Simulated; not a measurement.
## An input for H₄NF

```yaml
crystal:
  lattice:
    - [4.4076675358, 0.0, 0.0]
    - [-2.2038337679, 3.8171520574, 0.0]
    - [0.0, 0.0, 7.13632075]
  atoms:
    - { symbol: H, position: [0.537876885, 0.07575377, 0.92307162] }
    - { symbol: H, position: [0.537876885, 0.462123115, 0.92307162] }
    - { symbol: H, position: [0.3333333333, 0.6666666667, 0.2286325] }
    - { symbol: H, position: [0.6666666667, 0.3333333333, 0.7286325] }
    - { symbol: H, position: [0.462123115, 0.537876885, 0.42307162] }
    - { symbol: H, position: [0.92424623, 0.462123115, 0.92307162] }
    - { symbol: H, position: [0.462123115, 0.92424623, 0.42307162] }
    - { symbol: H, position: [0.07575377, 0.537876885, 0.42307162] }
    - { symbol: "N", position: [0.3333333333, 0.6666666667, 0.3747091] }
    - { symbol: "N", position: [0.6666666667, 0.3333333333, 0.8747091] }
    - { symbol: F, position: [0.3333333333, 0.6666666667, 0.99764353] }
    - { symbol: F, position: [0.6666666667, 0.3333333333, 0.49764353] }
kpoints:
  mp_grid: { grid: [6, 6, 4] }
scf:
  occupations: { method: fermi_dirac, width: 0.02 }
  algorithm: direct_min
hamiltonian:
  xc: pbe
  pseudopotentials: { kind: nc, accuracy: standard }
output:
  forces: true
  stress: true
  populations: true
  efg:
    quadrupole_moments_barn: { H: 0.00285783, "N": 0.02044 }
    contact_densities: true
```

```sh
dft run input.yaml --threads 1 --pin off --max-ram 2560MiB --backend cpu --events-out ev --progress --plain --runs-dir out
```

Task: Does this calculation finish, and if not, why?

Result: The input was rejected before any iteration. The program says:

```
Error: output.efg without hamiltonian.pseudopotentials.kind: paw|paw_fr|all_electron or hamiltonian.pseudopotentials.kind: all_electron — the all-electron EFG reconstruction needs the PAW one-centre densities; drop the efg request, or set kind: paw (paw_fr under spin-orbit coupling) (under a functional that reads the kinetic-energy density, kind: paw is refused in some combinations and carries risks of its own in the rest: see hamiltonian.xc for the refusals and hamiltonian.pseudopotentials.kind for the risks, both in the input reference; kind: paw is refused beside gw.static_remainder)
```

Against a sound input the change was `hamiltonian.pseudopotentials`: {kind: paw} → {kind: nc, accuracy: standard}; `scf.algorithm`: not typed → direct_min. The message points to `hamiltonian.pseudopotentials`.

With the sound settings the run converges and gives V_zz (10²¹ V/m²) H1 2.47 (η 0.00), H3 2.46 (η 0.00), N -0.014 (η 0.00), F -0.056 (η 0.00); a site carries the number of its first atom in the input. The largest force is 0.3 eV/Å, so the atoms aren't at the calculated equilibrium and relaxing them would move these values. The lattice is static: at room temperature ammonium may turn and average the couplings of its hydrogen.
